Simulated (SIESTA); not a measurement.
The system is TaRu.

```
Ta Ru
1.0
     3.05300    0.00000    0.00000
     0.00000    3.05300    0.00000
     0.00000    0.00000    3.38900
Ta Ru
1 1
Direct
  0.50000 0.50000 0.50000
  0.00000 0.00000 0.00000
```

| Property | Result |
| --- | --- |
| Program | SIESTA 5.4.2 |
| Task | single point |
| Functional | PBE |
| Potentials or basis | PseudoDojo 0.4 standard (PBE files) |
| Basis | DZP (energy shift 0.003 Ry; two zetas on semicore shells) |
| Grid cutoff | 800 Ry |
| Energy shift | 0.003 Ry |
| k mesh | 9 × 9 × 8 |
| Occupations | fermi-dirac, width 0.05 eV |
| Spin | no spin polarisation |

On this cell: pressure 5.2 GPa; largest force under 0.003 eV/Å; band gap on the k mesh none (metal or under the smearing width).

The same run follows on a disturbed copy (atoms moved at random, drawn with an rms of 0.05 Å):

```
Ta Ru
1.0
     3.05300    0.00000    0.00000
     0.00000    3.05300    0.00000
     0.00000    0.00000    3.38900
Ta Ru
1 1
Direct
  0.50184 0.50885 0.48468
  0.00102 0.99335 0.99641
```

What changes?

The energy (extrapolated to zero smearing) moves by +6.1 meV/atom; pressure 5.5 GPa; largest force 0.408 eV/Å; band gap on the k mesh none (metal or under the smearing width).

Forces on the atoms (eV/Å):
```
Ta  -0.017 -0.304  0.269
Ru   0.016  0.305 -0.270
```

Stress tensor (GPa, compression positive):
```
 5.53  0.01  0.00
 0.01  5.30 -0.08
 0.00 -0.08  5.82
```

Caveats: short orbitals over semicore shells can move pressures by several GPa; the basis of atomic orbitals isn't converged, which shifts pressures, moduli and gaps.

Run times: of two timed runs behind this (PBE single point; inputs of 2 atoms), the shorter took 92 s of wall time and the longer 3.9 min, on one thread of AMD EPYC 7R43 (Zen 3) or Arm Neoverse V1. Launch command: `siesta TaRu.fdf > TaRu.out 2>&1`. The hosts were shared with other jobs.
